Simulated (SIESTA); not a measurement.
## AsP under changes of volume

One of the cells (19.952 Å³/atom); the others are scaled copies at fixed shape and fractional positions:

```
CELL_PARAMETERS angstrom
1.85484 1.07089 3.34830
-1.85484 1.07089 3.34830
0.00000 -2.14178 3.34830
ATOMIC_POSITIONS crystal
As 0.77252 0.77252 0.77252
P 0.22748 0.22748 0.22748
```

The cell comes from a database or a generator and needn't be the stable form of this composition.

* Program: SIESTA 5.4.2
* Functional: PBE
* Potentials or basis: PseudoDojo 0.4 standard (PBE files)
* Basis: DZP (energy shift 0.002 Ry)
* Grid cutoff: 500 Ry
* Energy shift: 0.002 Ry
* k mesh: 9 × 9 × 9
* Occupations: fermi-dirac, width 0.05 eV
* Spin: no spin polarisation

| volume (Å³/atom) | energy over the lowest point (meV/atom) | pressure (GPa) | largest force (eV/Å) |
| --- | --- | --- | --- |
| 18.388 | 52.53 | 9.3 | 0.687 |
| 18.779 | 32.59 | 7.1 | 0.532 |
| 19.170 | 17.77 | 5.1 | 0.391 |
| 19.952 | 1.93 | 1.6 | 0.128 |
| 20.344 | 0.00 | 0.0 | 0.016 |
| 20.735 | ? | ? | ? |

Problem. What does the run at 20.735 Å³/atom give?

Solution. Energy over the lowest point 1.59 meV/atom; pressure -1.3 GPa; largest force 0.088 eV/Å.

Worked out: A Birch-Murnaghan fit of order 3 (a polynomial in V^(-2/3)) to the other rows has its minimum at 20.35 Å³/atom, just outside them, with B0 = V·E''(V) = 75 GPa and B' = 3.9 at fixed shape and positions, which overstates the stiffness. It gives 1.63 meV/atom at 20.735 Å³/atom, against the run's 1.59, and -dE/dV = -1.3 GPa, against -1.3.

Energies are extrapolated to zero smearing.

Caveats: semicore shells carry a single zeta, which can move pressures by several GPa and volumes by a few percent; the basis of atomic orbitals isn't converged, which shifts pressures, moduli and gaps.

Time and hardware: 6 timed runs behind this (PBE single point; inputs of 2 atoms) needed 32 to 37 s of wall time each (median 34 s), on one thread of Arm Neoverse V1. Launch command of the longest: `siesta AsP.fdf > AsP.out 2>&1`. The hosts were shared, so the times are rough.
